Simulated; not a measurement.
A run of the program is set up as follows.

File input.yaml:

```yaml
crystal:
  lattice:
    - [3.7536, 0.0, 0.0]
    - [0.0, 3.7536, 0.0]
    - [0.0, 0.0, 3.68]
  atoms:
    - { symbol: Hg, position: [0.0, 0.0, 0.0] }
    - { symbol: "Y", position: [0.5, 0.5, 0.5] }
hamiltonian:
  xc: pbe
  pseudopotentials: { kind: paw }
kpoints:
  mp_grid: { grid: [7, 7, 7] }
scf:
  occupations: { method: fermi_dirac, width: 0.05 }
output:
  forces: true
  stress: true
  eigenvalues: true
```

Potentials or basis: built-in PAW.

Run with:

```console
$ dft run input.yaml --threads 2 --pin off --max-ram 5632MiB --backend cpu --events-out ev --progress --plain --runs-dir out
```

(1) Estimate the band gap on the k mesh.

(2) Estimate the pressure.

## Answers

(1) none (metal or under the smearing width).

(2) -0.1 GPa.

Time and hardware: the PBE single point behind this (2 atoms in its input) needed 1.1 s of wall time on 2 threads of Intel Xeon Platinum 8259CL (Skylake/Cascade Lake), with a peak memory of 0.4 GiB. The host was shared, so the time is rough. The program was a development build.
